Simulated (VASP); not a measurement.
# Si11C12 (a cell with a defect) in VASP: further runs

The runs below take Si11C12 (a cell with a defect) through single point, with PBEsol.

All numbers are computed with VASP 6.6.1; they aren't measurements. Logs are shortened: lines on timing, memory, paths and dates and some standing lists are left out, and cuts for length are marked.

## 1. The structure

The cell holds a defect, 23 atoms: a = 9.245 Å, b = 6.163 Å, c = 6.163 Å, α = 60.00°, β = 60.00°, γ = 60.00°.

## 2. Single point, PBEsol, collinear spin, ferromagnetic start

File INCAR:

```
  PREC = Accurate
  ENCUT = 450
  EDIFF = 1E-5
  ISMEAR = 0
  SIGMA = 0.03
  LREAL = Auto
  LASPH = T
  NELM = 120
  ALGO = Normal
  ISIF = 2
  LWAVE = F
  LCHARG = F
  ISPIN = 2
  MAGMOM = 0 0 0 0 0 0 0 0 0 0 0 0.25 0.25 0.25 0 0 0 0 0 0.25 0 0 0
  LORBIT = 11
  GGA = PS
  NELECT = 93.0
  KPAR = 4
```

File KPOINTS:

```
Automatic mesh
0
Gamma
  2 3 3
```

File POSCAR:

```
Si11C12
1.0
    0.0000000000      6.5370000000      6.5370000000
    4.3580000000      0.0000000000      4.3580000000
    4.3580000000      4.3580000000      0.0000000000
Si C
11 12
Direct
    0.0000000000      0.0000000000      0.5000000000
    0.0000000000      0.5000000000      0.0000000000
    0.0000000000      0.5000000000      0.5000000000
    0.3333330000      0.0000000000      0.0000000000
    0.3333330000      0.0000000000      0.5000000000
    0.3333330000      0.5000000000      0.0000000000
    0.3333330000      0.5000000000      0.5000000000
    0.6666670000      0.0000000000      0.0000000000
    0.6666670000      0.0000000000      0.5000000000
    0.6666670000      0.5000000000      0.0000000000
    0.6666670000      0.5000000000      0.5000000000
    0.0833333333      0.1250000000      0.1250000000
    0.0833333333      0.1250000000      0.6250000000
    0.0833333333      0.6250000000      0.1250000000
    0.0833333333      0.6250000000      0.6250000000
    0.4166663333      0.1250000000      0.1250000000
    0.4166663333      0.1250000000      0.6250000000
    0.4166663333      0.6250000000      0.1250000000
    0.4166663333      0.6250000000      0.6250000000
    0.7500003333      0.1250000000      0.1250000000
    0.7500003333      0.1250000000      0.6250000000
    0.7500003333      0.6250000000      0.1250000000
    0.7500003333      0.6250000000      0.6250000000
```

Potentials or basis: VASP PAW PBE potentials, release 64 (Si, C).

Started as:

```bash
$ cat potpaw_PBE.64/Si/POTCAR potpaw_PBE.64/C/POTCAR > POTCAR
$ mpirun -np 4 vasp_std > vasp.out
```

OUTCAR:

```text
PREC = Accurate
   ENCUT = 450
   EDIFF = 1E-5
   ISMEAR = 0
   LREAL = Auto
   LASPH = T
   NELM = 120
   ISIF = 2
   ISPIN = 2
   LORBIT = 11
   GGA = PS
   NELECT = 93.0

 ion  position               nearest neighbor table
   1  0.000  0.000  0.500-  21 1.89  13 1.89  15 1.89  12 1.89   5 3.08   9 3.08   8 3.08  11 3.08
                             4 3.08   7 3.08   3 3.08   2 3.08   3 3.08   2 3.08
   2  0.000  0.500  0.000-  22 1.89  14 1.89  15 1.89  12 1.89   6 3.08  10 3.08   8 3.08  11 3.08
                             7 3.08   4 3.08   3 3.08   3 3.08   1 3.08   1 3.08
   3  0.000  0.500  0.500-  23 1.89  15 1.89  13 1.89  14 1.89   7 3.08  11 3.08  10 3.08   9 3.08
                             6 3.08   5 3.08   2 3.08   1 3.08   1 3.08   2 3.08
   4  0.333  0.000  0.000-  12 1.89  16 1.89  17 1.89  18 1.89   1 3.08   2 3.08   5 3.08   6 3.08
                             5 3.08   7 3.08   6 3.08   7 3.08   9 3.08  10 3.08   8 3.08
   5  0.333  0.000  0.500-  13 1.89  17 1.89  16 1.89  19 1.89   1 3.08   3 3.08   4 3.08   7 3.08
                             4 3.08   6 3.08   6 3.08   7 3.08   8 3.08  11 3.08   9 3.08
   6  0.333  0.500  0.000-  14 1.89  18 1.89  16 1.89  19 1.89   2 3.08   3 3.08   4 3.08   7 3.08
                             5 3.08   7 3.08   4 3.08   5 3.08  11 3.08   8 3.08  10 3.08
   7  0.333  0.500  0.500-  15 1.89  19 1.89  18 1.89  17 1.89   3 3.08   2 3.08   1 3.08   5 3.08
                             6 3.08   4 3.08   6 3.08   4 3.08   5 3.08  10 3.08   9 3.08  11 3.08
   8  0.667  0.000  0.000-  20 1.89  21 1.89  22 1.89  16 1.89   1 3.08   2 3.08   9 3.08   9 3.08
                            11 3.08  10 3.08  10 3.08  11 3.08   5 3.08   6 3.08   4 3.08
   9  0.667  0.000  0.500-  21 1.89  20 1.89  23 1.89  17 1.89   1 3.08   3 3.08  11 3.08   8 3.08
                            10 3.08   8 3.08  10 3.08  11 3.08   7 3.08   4 3.08   5 3.08
  10  0.667  0.500  0.000-  22 1.89  20 1.89  23 1.89  18 1.89   2 3.08   3 3.08  11 3.08   8 3.08
                             9 3.08  11 3.08   8 3.08   9 3.08   7 3.08   4 3.08   6 3.08
  11  0.667  0.500  0.500-  23 1.89  22 1.89  21 1.89  19 1.89   3 3.08   2 3.08   1 3.08   9 3.08
                             8 3.08  10 3.08  10 3.08   8 3.08   9 3.08   5 3.08   6 3.08   7 3.08
  12  0.083  0.125  0.125-   4 1.89   2 1.89   1 1.89
  13  0.083  0.125  0.625-   5 1.89   1 1.89   3 1.89
  14  0.083  0.625  0.125-   6 1.89   2 1.89   3 1.89
  15  0.083  0.625  0.625-   7 1.89   3 1.89   1 1.89   2 1.89
  16  0.417  0.125  0.125-   4 1.89   5 1.89   6 1.89   8 1.89
  17  0.417  0.125  0.625-   5 1.89   4 1.89   7 1.89   9 1.89
  18  0.417  0.625  0.125-   6 1.89   4 1.89   7 1.89  10 1.89
  19  0.417  0.625  0.625-   7 1.89   6 1.89   5 1.89  11 1.89
  20  0.750  0.125  0.125-   8 1.89   9 1.89  10 1.89
  21  0.750  0.125  0.625-   1 1.89   9 1.89   8 1.89  11 1.89
  22  0.750  0.625  0.125-   2 1.89  10 1.89   8 1.89  11 1.89
  23  0.750  0.625  0.625-   3 1.89  11 1.89  10 1.89   9 1.89

  LATTYP: Found a face centered orthorhombic cell.
 ALAT       =     6.1631427048
 B/A-ratio  =     1.7320508076
 C/A-ratio  =     2.4494897428

  Lattice vectors:

 A1 = (   0.0000000000,   6.5370000000,   6.5370000000)
[... 226 lines left out ...]
 Fermi energy:         8.0916960140

 spin component 1

 k-point     1 :       0.0000    0.0000    0.0000
  band No.  band energies     occupation
      1      -8.1051      1.00000
      2      -6.1113      1.00000
      3      -5.7936      1.00000
      4      -4.6750      1.00000
      5      -4.6266      1.00000
      6      -4.5237      1.00000
[... 477 lines left out ...]
     57      12.9196      0.00000
     58      13.1454      0.00000
 Fermi energy:         8.0916960140

 spin component 2

 k-point     1 :       0.0000    0.0000    0.0000
  band No.  band energies     occupation
      1      -8.0681      1.00000
      2      -6.0810      1.00000
      3      -5.7409      1.00000
      4      -4.6367      1.00000
      5      -4.5948      1.00000
      6      -4.4906      1.00000
[... 477 lines left out ...]
     57      12.9898      0.00000
     58      13.1919      0.00000
 [bands above 58 left out]

------------------------ aborting loop because EDIFF is reached ----------------------------------------

  FORCE on cell =-STRESS in cart. coord.  units (eV):
  Direction    XX          YY          ZZ          XY          YZ          ZX
  --------------------------------------------------------------------------------------
  -------------------------------------------------------------------------------------
  Total        7.9024305      7.6781450      7.6781450     -1.4009868      1.1513691     -1.4009898
  in kB       50.9903902     49.5431890     49.5431890     -9.0398596      7.4292027     -9.0398791
  external PRESSURE =      50.0255894 kB  Pullay stress =       0.0000000 kB

 VOLUME and BASIS-vectors are now :
 -----------------------------------------------------------------------------
  energy-cutoff  :      450.00
  volume of cell :      248.30
      direct lattice vectors                 reciprocal lattice vectors
     0.000000000  6.537000000  6.537000000    -0.076487685  0.076487685  0.076487685
     4.358000000  0.000000000  4.358000000     0.114731528 -0.114731528  0.114731528
     4.358000000  4.358000000  0.000000000     0.114731528  0.114731528 -0.114731528

 POSITION                                       TOTAL-FORCE (eV/Angst)
 -----------------------------------------------------------------------------------
      2.17900      2.17900      0.00000         0.030018      0.019252     -0.102868
      2.17900      0.00000      2.17900         0.030018     -0.102868      0.019252
      4.35800      2.17900      2.17900         0.073710     -0.004441     -0.004441
      0.00000      2.17900      2.17900         0.190057     -0.683212     -0.683212
      2.17900      4.35800      2.17900         0.667985     -0.193609     -0.628430
      2.17900      2.17900      4.35800         0.667985     -0.628430     -0.193609
[... 15 lines left out ...]
      3.26850      5.44750      7.62650         0.093697     -0.224589     -0.129037
      5.44750      7.62650      7.62650         0.270411     -0.139173     -0.139173
 -----------------------------------------------------------------------------------
    total drift:                               -0.005392      0.000248      0.000249

  FREE ENERGIE OF THE ION-ELECTRON SYSTEM (eV)
  ---------------------------------------------------
  free  energy   TOTEN  =      -169.3530409476 eV

  energy  without entropy=     -169.3515663771  energy(sigma->0) =     -169.35230366

 total charge

# of ion       s       p       d       tot
------------------------------------------
    1        0.712   0.979   0.000   1.691
    2        0.712   0.979   0.000   1.691
    3        0.712   0.979   0.000   1.691
    4        0.714   0.983   0.000   1.697
    5        0.712   0.982   0.000   1.695
    6        0.712   0.982   0.000   1.695
[... 15 lines left out ...]
   22        0.837   1.710   0.000   2.547
   23        0.837   1.710   0.000   2.547
--------------------------------------------------
tot         18.034  30.586   0.000  48.620

 magnetization (x)

# of ion       s       p       d       tot
------------------------------------------
    1       -0.000  -0.000   0.000  -0.001
    2       -0.000  -0.000   0.000  -0.001
    3       -0.001  -0.002   0.000  -0.002
    4        0.001   0.006   0.000   0.007
    5        0.000   0.001   0.000   0.002
    6        0.000   0.001   0.000   0.002
[... 15 lines left out ...]
   22       -0.000   0.004   0.000   0.004
   23       -0.000   0.002   0.000   0.002
--------------------------------------------------
tot          0.051   0.480   0.000   0.532
```

OSZICAR:

```text
N       E                     dE             d eps       ncg     rms          rms(c)
DAV:   1     0.271928776303E+03    0.27193E+03   -0.39595E+04  1904   0.127E+03
DAV:   2    -0.160422470314E+03   -0.43235E+03   -0.41424E+03  2443   0.232E+02
DAV:   3    -0.187534993818E+03   -0.27113E+02   -0.26824E+02  2240   0.581E+01
DAV:   4    -0.188222650358E+03   -0.68766E+00   -0.68515E+00  2336   0.995E+00
DAV:   5    -0.188238484734E+03   -0.15834E-01   -0.15820E-01  2237   0.156E+00    0.287E+01
DAV:   6    -0.170292170303E+03    0.17946E+02   -0.61981E+01  2130   0.226E+01    0.133E+01
DAV:   7    -0.169576318524E+03    0.71585E+00   -0.74717E+00  2440   0.838E+00    0.609E+00
DAV:   8    -0.169389388168E+03    0.18693E+00   -0.14154E+00  2399   0.405E+00    0.321E+00
DAV:   9    -0.169350416857E+03    0.38971E-01   -0.26662E-01  2189   0.185E+00    0.731E-01
DAV:  10    -0.169349587263E+03    0.82959E-03   -0.51607E-02  2360   0.806E-01    0.414E-01
DAV:  11    -0.169352042037E+03   -0.24548E-02   -0.16196E-02  2304   0.447E-01    0.280E-01
DAV:  12    -0.169352840315E+03   -0.79828E-03   -0.30774E-03  2304   0.200E-01    0.143E-01
DAV:  13    -0.169353006151E+03   -0.16584E-03   -0.66785E-04  2368   0.917E-02    0.694E-02
DAV:  14    -0.169353040630E+03   -0.34479E-04   -0.15810E-04  2312   0.464E-02    0.266E-02
DAV:  15    -0.169353040948E+03   -0.31723E-06   -0.36168E-05  1484   0.205E-02
   1 F= -.16935304E+03 E0= -.16935230E+03  d E =-.147457E-02  mag=     1.0366
```

Run time: 96 s. Hardware: 4 MPI ranks of Intel Xeon 6975P-C (Granite Rapids), shared host; peak memory 0.51 GiB.

Results:

| Property | Result |
| --- | --- |
| Free energy | -169.3530 eV |
| Largest force | 1.785 eV/Å |
| Band gap on the k mesh | none (metal or under the smearing width) |
| Net moment | 1.04 μB per cell |
| Site moments | Si -0.00, +0.01, +0.00, -0.01; C +0.04, +0.08, +0.00, +0.03, +0.02, +0.26 μB |
| Valence electrons inside the program's atomic spheres | Si 1.69, 1.70; C 2.40, 2.54, 2.55, 2.41 |

Forces in eV/Å, atoms in the order of the input:
```
Si   0.030  0.019 -0.103
Si   0.030 -0.103  0.019
Si   0.074 -0.004 -0.004
Si   0.190 -0.683 -0.683
Si   0.668 -0.194 -0.628
Si   0.668 -0.628 -0.194
Si   0.143 -0.185 -0.185
Si  -0.039  0.910  0.910
Si  -0.824 -0.026  0.855
Si  -0.824  0.855 -0.026
Si  -0.185  0.145  0.145
C    0.824  0.874  0.874
C   -0.894 -0.809  0.870
C   -0.894  0.870 -0.809
C   -0.027  0.024  0.024
C   -0.281  0.232  0.232
C    0.024  0.063  0.043
C    0.024  0.043  0.063
C   -0.194  0.119  0.119
C    1.030 -1.031 -1.031
C    0.094 -0.129 -0.225
C    0.094 -0.225 -0.129
C    0.270 -0.139 -0.139
```

Caveat: the k mesh is coarse (spacing up to 0.42 Å⁻¹), so the values aren't converged; the cell is charged against a uniform background, so pressure and absolute levels hang on convention; the cutoff is under 1.25 times the usual one of these potentials, so pressure, stress and relaxed cells hold a basis-set (Pulay) error; the PAW data sets were made with another functional, which shifts forces and pressure a little.

## 3. Single point, PBEsol

INCAR, as its differences from that of step 2:

```diff
@@ -12,6 +12,4 @@
   LCHARG = F
-  ISPIN = 2
-  MAGMOM = 0 0 0 0 0 0 0 0 0 0 0 0.25 0.25 0.25 0 0 0 0 0 0.25 0 0 0
+  GGA = PS
   LORBIT = 11
-  GGA = PS
   NELECT = 93.0
```

KPOINTS is that of step 2.

POSCAR is that of step 2.

Potentials or basis: VASP PAW PBE potentials, release 64 (Si, C).

Started as:

```bash
$ cat potpaw_PBE.64/Si/POTCAR potpaw_PBE.64/C/POTCAR > POTCAR
$ mpirun -np 4 vasp_std > vasp.out
```

It took 41 s on 4 MPI ranks of Intel Xeon 6975P-C (Granite Rapids), shared host; peak memory 0.38 GiB.

Results (log left out):

| Quantity | Value |
| --- | --- |
| Free energy | -169.3390 eV |
| Largest force | 1.725 eV/Å |
| Band gap on the k mesh | none (metal or under the smearing width) |
| Valence electrons inside the program's atomic spheres | Si 1.69, 1.70; C 2.40, 2.54, 2.55, 2.41 |

Forces on the atoms (eV/Å):
```
Si   0.112  0.101 -0.112
Si   0.112 -0.112  0.101
Si  -0.012 -0.004 -0.004
Si   0.088 -0.680 -0.680
Si   0.716 -0.194 -0.657
Si   0.716 -0.657 -0.194
Si   0.134 -0.181 -0.181
Si  -0.065  0.952  0.952
Si  -0.865 -0.037  0.882
Si  -0.865  0.882 -0.037
Si  -0.184  0.147  0.147
C    0.782  0.832  0.832
C   -0.843 -0.864  0.925
C   -0.843  0.925 -0.864
C   -0.031  0.029  0.029
C   -0.351  0.201  0.201
C    0.067  0.036  0.008
C    0.067  0.008  0.036
C   -0.206  0.124  0.124
C    0.983 -1.002 -1.002
C    0.104 -0.133 -0.221
C    0.104 -0.221 -0.133
C    0.280 -0.150 -0.150
```

Levels at points of the mesh, in eV from the Fermi level:
| k point | band 44 | band 45 | band 46 | band 47 | band 48 | band 49 |
| --- | --- | --- | --- | --- | --- | --- |
| (0.00, 0.00, 0.00) | -1.08 | -1.06 | 0.05 | 0.62 | 0.62 | 0.67 |
| (0.50, 0.00, 0.00) | -1.15 | -1.13 | -0.52 | 0.57 | 0.65 | 0.68 |

Caveat: the k mesh is coarse (spacing up to 0.42 Å⁻¹), so the values aren't converged; the cell is charged against a uniform background, so pressure and absolute levels hang on convention; the cutoff is under 1.25 times the usual one of these potentials, so pressure, stress and relaxed cells hold a basis-set (Pulay) error; the PAW data sets were made with another functional, which shifts forces and pressure a little.

## 4. Single point, PBEsol, collinear spin, ferromagnetic start

File INCAR:

```
  PREC = Accurate
  ENCUT = 450
  EDIFF = 1E-5
  ISMEAR = 0
  SIGMA = 0.03
  LREAL = Auto
  LASPH = T
  NELM = 120
  ALGO = All
  ISIF = 2
  LWAVE = F
  LCHARG = F
  ISPIN = 2
  MAGMOM = 0 0 0 0 0 0 0 0 0 0 0 0.75 0.75 0.75 0 0 0 0 0 0.75 0 0 0
  LORBIT = 11
  GGA = PS
  NELECT = 93.0
  ISYM = 0
  KPAR = 4
```

KPOINTS is that of step 3.

POSCAR is that of step 3.

Started as:

```bash
$ cat potpaw_PBE.64/Si/POTCAR potpaw_PBE.64/C/POTCAR > POTCAR
$ mpirun -np 4 vasp_std > vasp.out
```

It took 2.4 min on 4 MPI ranks of Intel Xeon 6975P-C (Granite Rapids), shared host; peak memory 0.77 GiB.

The run converged. Its results:

```yaml
Free_energy: -169.3530 eV
Largest_force: 1.785 eV/Å
Band_gap_on_the_k_mesh: none (metal or under the smearing width)
Net_moment: 1.04 μB per cell
Site_moments: Si -0.00, +0.01, +0.00, -0.01; C +0.04, +0.08, +0.00, +0.03, +0.02, +0.26 μB
Valence_electrons_inside_the_program's_atomic_spheres: Si 1.69, 1.70; C 2.40, 2.54, 2.55, 2.41
```

Forces in eV/Å, atoms in the order of the input:
```
Si   0.031  0.020 -0.104
Si   0.031 -0.104  0.020
Si   0.074 -0.004 -0.004
Si   0.189 -0.683 -0.683
Si   0.668 -0.194 -0.628
Si   0.668 -0.628 -0.193
Si   0.142 -0.185 -0.185
Si  -0.039  0.911  0.911
Si  -0.825 -0.027  0.855
Si  -0.825  0.855 -0.027
Si  -0.185  0.145  0.145
C    0.824  0.874  0.874
C   -0.894 -0.809  0.870
C   -0.894  0.870 -0.809
C   -0.028  0.024  0.024
C   -0.279  0.232  0.232
C    0.023  0.062  0.044
C    0.023  0.044  0.062
C   -0.193  0.119  0.119
C    1.030 -1.031 -1.031
C    0.094 -0.129 -0.225
C    0.094 -0.225 -0.129
C    0.270 -0.139 -0.139
```

Levels at points of the mesh, in eV from the Fermi level:
Spin up:
```csv
k point,band 43,band 44,band 45,band 46,band 47,band 48,band 49,band 50,band 51,band 52
"(0.00, 0.00, 0.00)",-1.39,-1.10,-1.09,-0.21,0.47,0.56,0.68,1.65,1.68,2.47
"(0.50, 0.00, 0.00)",-1.62,-1.18,-1.16,-0.86,0.49,0.50,0.68,0.69,1.67,2.46
```
Spin down:
```
           k point  band 43  band 44  band 45  band 46  band 47  band 48  band 49  band 50
(0.00, 0.00, 0.00)    -1.25    -1.02    -1.00     0.43     0.70     0.74     0.76     1.68
(0.50, 0.00, 0.00)    -1.58    -1.08    -1.06    -0.07     0.68     0.71     0.72     0.80
```

Caveat: the k mesh is coarse (spacing up to 0.42 Å⁻¹), so the values aren't converged; the cell is charged against a uniform background, so pressure and absolute levels hang on convention; the cutoff is under 1.25 times the usual one of these potentials, so pressure, stress and relaxed cells hold a basis-set (Pulay) error; the PAW data sets were made with another functional, which shifts forces and pressure a little.
